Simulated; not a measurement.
## ZnS: strain energy, fitted

ZnS, P6_3mc, a = 3.807 Å, c = 6.245 Å. The compound has several low-lying forms, and this is one of them. The program: r2SCAN, PAW, 500 eV, Γ-centred 6×6×4 mesh on 4 atoms, Gaussian smearing 0.02 eV; no spin polarisation. Series: strain along c alone, the other axes held, atoms relaxed; x is the strain in per cent. y is the free energy over the unstrained cell, V0 = 19.590 Å³/atom.

```
x (%) y (meV/atom)
 -3.0             ?
 -2.0          3.78
 -1.0          0.93
  0.0          0.00
  1.0          0.92
  2.0          3.63
  3.0          8.06
```

Problem. Fit y = c2 x² + c3 x³ to the other rows, turn c2 into a modulus, and predict the missing energy.

Solution. Least squares on the rows shown. y = 0.9255 x² − 0.009869 x³. In eV per unit strain² c2 is 9.255; this is C33 with relaxed ions (E = ½ C33 V0 ε²): 2 × 9.255 × 160.2 / (19.590) = 151 GPa. At x = -3.0 the fit asked for gives 8.60 meV/atom. The run gave 8.61 meV/atom, so the fit is 0.01 meV/atom too low, a small miss on the scale of the series.

Time and hardware: 14 of the runs behind this (inputs of 4 atoms) needed 10 to 37 s of wall time each (median 24 s), on one thread of Arm Neoverse V1. The hosts were shared with other jobs. The program was a development build.
